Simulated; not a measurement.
# Mo: energies, forces and stress near the listed structure, part 2 of 2

A set of self-consistent runs on Mo under moves of single atoms, random distortions, further strains and shifts, swapped elements, distortions that keep the symmetry, other functionals, to map its energy surface near the listed cell.

DFT PBE, scalar-relativistic, plane waves, PAW.

### Step 7. Another functional, on a distorted cell: PBEsol

The change: strain xx, yy, zz, yz, xz, xy = +3.9, +3.9, +3.9, +0.0, +0.0, +0.0 %.

Contents of input.yaml:

```yaml
crystal:
  lattice:
    - [0.0, 2.09352455, 2.09352455]
    - [2.09352455, 0.0, 2.09352455]
    - [2.09352455, 2.09352455, 0.0]
  atoms:
    - { symbol: Mo, position: [0.0, 0.0, 0.0] }
basis:
  ecutwfc: 420
kpoints:
  mp_grid: { grid: [18, 18, 18] }
hamiltonian:
  xc: pbesol
scf:
  occupations: { method: gaussian, width: 0.1 }
output:
  forces: true
  stress: true
  eigenvalues: true
```

The program printed, shortened:

```text
Warning: RAYON_NUM_THREADS=1 ignored (pool sized by the plan → 1); use --threads N
[...]
Pseudopotentials: kind: paw
Pseudopotential: Mo, paw, valence charge 14, recommended cutoff 420 eV (normal), Mo.paw
Functional definition: PBEsol
[...]
Crystal: 1 atoms, lattice volume = 18.351 Å³
Basis set: ecut = 420 eV, 339 PW (Γ), exchange–correlation on 40×40×40 points (8 copies of the dense FFT grid, shifted against one another)
Bands: 11, of which v1, the nominal top of the filled ones, is band 7 counted from 1 (6 counted from 0)
Symmetry: 48 space group operations
Space group: Fm-3m (ITA 225), of the structure as read, at distance tolerance 2.6e-5 Å
k-points: 195 of 5832
[...]
SCF iter   1: F=—  HF=-4896.728967 eV  |F-HF|=—  |Δ(HF+E_count)|=         —  Δρ=2.74e-3  dr2=3.53e-4  ethr=1.77e-3  ⟨swp⟩=5.0  Hψ=12552  notcnv=0
[...]
SCF iter   6: F=-4896.729334 eV  HF=-4896.729334 eV  |F-HF|=3.99e-10  |Δ(HF+E_count)|=   3.03e-8  Δρ=3.11e-6  dr2=7.62e-10  ethr=5.39e-10  ⟨swp⟩=2.6  Hψ=8080  notcnv=0
[...]
SCF converged after 6 iterations
Free energy (F): -4896.729334 eV
[...]
E sigma→0 (E₀):  -4896.725365 eV
Entropy (-TS):   -0.007939 eV (-7.939 meV/atom)
Fermi energy:    16.932118 eV
[...]
--- Forces (eV/Å), atoms counted from 1 ---
  atom   1  Mo    -0.00000000     0.00000000    -0.00000000
[...]
--- Stress (GPa, compression-positive) ---
      -30.473865      -0.000000       0.000000
       -0.000000     -30.473865       0.000000
        0.000000      -0.000000     -30.473865
  P = ⅓ Tr σ = -30.4739 GPa (-304.739 kbar)
--- Band table (eV; the first three rows and the last of 195) ---
  k-point 0: bands = ["-43.7842", "-17.3690", "-17.3690", "-17.3690", "10.6201", "16.3943", "16.3943", "16.3943", "18.5747", "18.5747", "29.8279"]
[...]
```

It took 2.5 s on 1 thread of an Arm CPU, shared host; peak memory 0.3 GiB.

### Step 8. A distortion that keeps the symmetry

Against the listed cell: strain xx, yy, zz, yz, xz, xy = +1.8, +1.8, +1.8, +0.0, +0.0, +0.0 %.

Contents of input.yaml:

```yaml
crystal:
  lattice:
    - [0.0, 2.0503431, 2.0503431]
    - [2.0503431, 0.0, 2.0503431]
    - [2.0503431, 2.0503431, 0.0]
  atoms:
    - { symbol: Mo, position: [0.0, 0.0, 0.0] }
basis:
  ecutwfc: 420
kpoints:
  mp_grid: { grid: [18, 18, 18] }
hamiltonian:
  xc: pbe
scf:
  occupations: { method: gaussian, width: 0.1 }
output:
  forces: true
  stress: true
  eigenvalues: true
  populations: true
```

The program printed, shortened:

```text
Warning: RAYON_NUM_THREADS=1 ignored (pool sized by the plan → 1); use --threads N
[...]
[... 3 set-up lines as earlier in the session ...]
[...]
Crystal: 1 atoms, lattice volume = 17.239 Å³
Basis set: ecut = 420 eV, 331 PW (Γ), exchange–correlation on 40×40×40 points (8 copies of the dense FFT grid, shifted against one another)
Bands: 11, of which v1, the nominal top of the filled ones, is band 7 counted from 1 (6 counted from 0)
[... 2 set-up lines as earlier in the session ...]
k-points: 195 of 5832
[...]
SCF iter   1: F=—  HF=-4955.541321 eV  |F-HF|=—  |Δ(HF+E_count)|=         —  Δρ=3.89e-3  dr2=2.64e-3  ethr=1.77e-3  ⟨swp⟩=5.0  Hψ=12495  notcnv=0
[...]
SCF iter   6: F=-4955.540642 eV  HF=-4955.540642 eV  |F-HF|=1.82e-12  |Δ(HF+E_count)|=  2.72e-10  Δρ=1.69e-7  dr2=5.97e-13  ethr=4.00e-12  ⟨swp⟩=1.6  Hψ=6679  notcnv=0
[...]
SCF converged after 6 iterations
Free energy (F): -4955.540642 eV
[...]
E sigma→0 (E₀):  -4955.537117 eV
Entropy (-TS):   -0.007049 eV (-7.049 meV/atom)
Fermi energy:    18.412995 eV
[...]
--- Forces (eV/Å), atoms counted from 1 ---
  atom   1  Mo     0.00000000     0.00000000     0.00000000
[...]
--- Stress (GPa, compression-positive) ---
      -15.048357       0.000000       0.000000
        0.000000     -15.048357       0.000000
        0.000000      -0.000000     -15.048357
  P = ⅓ Tr σ = -15.0484 GPa (-150.484 kbar)
--- Band table (eV; the first three rows and the last of 195) ---
  k-point 0: bands = ["-42.3372", "-15.8103", "-15.8103", "-15.8103", "11.9260", "17.8047", "17.8047", "17.8047", "20.2058", "20.2058", "31.3775"]
[...]
--- Löwdin populations: 1 site ---
  site symbol       q [e]
     0     Mo     13.9288
  spilling = 0.005088 (of n_electrons = 14.000000)
```

Run time: 2.6 s. Hardware: 1 thread of an Arm CPU, shared host; peak memory 0.3 GiB.

By site:

```csv
atom,Löwdin electrons
Mo1,13.93
```

### Step 9. A change within the space group

The change: strain xx, yy, zz, yz, xz, xy = -3.0, -3.0, -3.0, +0.0, +0.0, +0.0 %.

input.yaml, as its differences from that of step 8:

```diff
@@ -2,5 +2,5 @@
   lattice:
-    - [0.0, 2.0503431, 2.0503431]
-    - [2.0503431, 0.0, 2.0503431]
-    - [2.0503431, 2.0503431, 0.0]
+    - [0.0, 1.95444925, 1.95444925]
+    - [1.95444925, 0.0, 1.95444925]
+    - [1.95444925, 1.95444925, 0.0]
   atoms:
```

The program printed, shortened:

```text
Warning: RAYON_NUM_THREADS=1 ignored (pool sized by the plan → 1); use --threads N
[...]
[... 3 set-up lines as earlier in the session ...]
[...]
Crystal: 1 atoms, lattice volume = 14.931 Å³
Basis set: ecut = 420 eV, 283 PW (Γ), exchange–correlation on 40×40×40 points (8 copies of the dense FFT grid, shifted against one another)
Bands: 11, of which v1, the nominal top of the filled ones, is band 7 counted from 1 (6 counted from 0)
[... 2 set-up lines as earlier in the session ...]
k-points: 195 of 5832
[...]
SCF iter   1: F=—  HF=-4955.539427 eV  |F-HF|=—  |Δ(HF+E_count)|=         —  Δρ=4.59e-3  dr2=3.14e-3  ethr=1.77e-3  ⟨swp⟩=5.0  Hψ=12552  notcnv=0
[...]
SCF iter   6: F=-4955.538470 eV  HF=-4955.538470 eV  |F-HF|=1.82e-12  |Δ(HF+E_count)|=  1.32e-10  Δρ=3.70e-7  dr2=1.08e-11  ethr=4.48e-12  ⟨swp⟩=1.4  Hψ=6571  notcnv=0
[...]
SCF converged after 6 iterations
Free energy (F): -4955.538470 eV
[...]
E sigma→0 (E₀):  -4955.535443 eV
Entropy (-TS):   -0.006054 eV (-6.054 meV/atom)
Fermi energy:    21.797379 eV
[...]
--- Forces (eV/Å), atoms counted from 1 ---
  atom   1  Mo    -0.00000000    -0.00000000    -0.00000000
[...]
--- Stress (GPa, compression-positive) ---
       19.495628       0.000000       0.000000
       -0.000000      19.495628      -0.000000
       -0.000000      -0.000000      19.495628
  P = ⅓ Tr σ = 19.4956 GPa (194.956 kbar)
--- Band table (eV; the first three rows and the last of 195) ---
  k-point 0: bands = ["-38.8769", "-12.0470", "-12.0470", "-12.0470", "14.8924", "20.9914", "20.9914", "20.9914", "23.9538", "23.9538", "34.8379"]
[...]
--- Löwdin populations: 1 site ---
  site symbol       q [e]
     0     Mo     13.9418
  spilling = 0.004155 (of n_electrons = 14.000000)
```

It took 2.5 s on 1 thread of an Arm CPU, shared host; peak memory 0.29 GiB.

Site by site:

```csv
atom,Löwdin electrons
Mo1,13.94
```

### Step 10. A random distortion, cell strained

Against the listed cell: strain xx, yy, zz, yz, xz, xy = -4.8, -5.6, -0.7, -1.2, +0.5, -0.4 %.

Contents of input.yaml:

```yaml
crystal:
  lattice:
    - [0.0013702, 1.8787457, 1.97717845]
    - [1.9283147, -0.03266315, 2.0112118]
    - [1.9094543, 1.89391865, -0.01380275]
  atoms:
    - { symbol: Mo, position: [0.0, 0.0, 0.0] }
basis:
  ecutwfc: 420
kpoints:
  mp_grid: { grid: [16, 16, 16] }
hamiltonian:
  xc: pbe
scf:
  occupations: { method: gaussian, width: 0.1 }
output:
  forces: true
  stress: true
  eigenvalues: true
  populations: true
```

The program printed, shortened:

```text
Warning: RAYON_NUM_THREADS=1 ignored (pool sized by the plan → 1); use --threads N
[...]
[... 3 set-up lines as earlier in the session ...]
[...]
Crystal: 1 atoms, lattice volume = 14.604 Å³
Basis set: ecut = 420 eV, 291 PW (Γ), exchange–correlation on 40×40×36 points (8 copies of the dense FFT grid, shifted against one another)
Bands: 11, of which v1, the nominal top of the filled ones, is band 7 counted from 1 (6 counted from 0)
[... 1 set-up line as earlier in the session ...]
Space group: P-1 (ITA 2), of the structure as read, at distance tolerance 2.4e-5 Å
k-points: 2052 of 4096
[...]
SCF iter   1: F=—  HF=-4955.503115 eV  |F-HF|=—  |Δ(HF+E_count)|=         —  Δρ=4.77e-3  dr2=3.02e-3  ethr=1.77e-3  ⟨swp⟩=5.0  Hψ=132419  notcnv=0
[...]
SCF iter   6: F=-4955.502133 eV  HF=-4955.502133 eV  |F-HF|=1.04e-10  |Δ(HF+E_count)|=   3.09e-9  Δρ=1.34e-6  dr2=1.68e-10  ethr=3.16e-11  ⟨swp⟩=1.4  Hψ=71499  notcnv=0
[...]
SCF converged after 6 iterations
Free energy (F): -4955.502133 eV
[...]
E sigma→0 (E₀):  -4955.499397 eV
Entropy (-TS):   -0.005473 eV (-5.473 meV/atom)
Fermi energy:    22.427348 eV
[...]
--- Forces (eV/Å), atoms counted from 1 ---
  atom   1  Mo     0.00000000     0.00000000     0.00000000
[...]
--- Stress (GPa, compression-positive) ---
       25.727431       0.258655      -0.550149
        0.258655      23.503640       0.863557
       -0.550149       0.863557      32.231968
  P = ⅓ Tr σ = 27.1543 GPa (271.543 kbar)
--- Band table (eV; the first three rows and the last of 2052) ---
  k-point 0: bands = ["-38.3265", "-11.4934", "-11.4116", "-11.3888", "15.4029", "21.0228", "21.6723", "21.8696", "24.1013", "25.0157", "35.4357"]
[...]
--- Löwdin populations: 1 site ---
  site symbol       q [e]
     0     Mo     13.9428
  spilling = 0.004087 (of n_electrons = 14.000000)
```

It took 26 s on 1 thread of an Arm CPU, shared host; peak memory 0.58 GiB.

Site by site:

```csv
atom,Löwdin electrons
Mo1,13.94
```

### Step 11. All points side by side

This closing draws on all 2 parts.

```
step                                             case  energy (meV/atom)  pressure (GPa)  largest force (eV/Å)  gap on the mesh (eV)
   2                       a change within a subgroup               +0.0             9.0                  0.00                  0.00
   4      one element swapped, cell strained: Mo → Nb                n/a            -4.8                  0.00                  0.00
   5           random moves and strain, cell strained             -15.9*            -1.8                  0.00                  0.00
   6                                   one atom moved              -9.7*            -4.6                  0.00                  0.00
   7  another functional, on a distorted cell: PBEsol                n/a           -30.5                  0.00                  0.00
   8             a distortion that keeps the symmetry             +44.9*           -15.0                  0.00                  0.00
   9                  a change within the space group             +46.6*            19.5                  0.00                  0.00
  10               a random distortion, cell strained             +82.7*            27.2                  0.00                  0.00
```

Energies are counted from step 2, with the smearing taken to zero; a star marks another k mesh, which can shift energies by itself, so starred rows don't rank against the others. Other atoms or functionals have another zero of energy (n/a). A gap of 0.00 means none on the mesh at this level.

**Reading.** With one atom in the cell, moving it shifts the whole crystal, so no force arises from that. The distorted cells of the listed formula and level show no gap on the mesh.
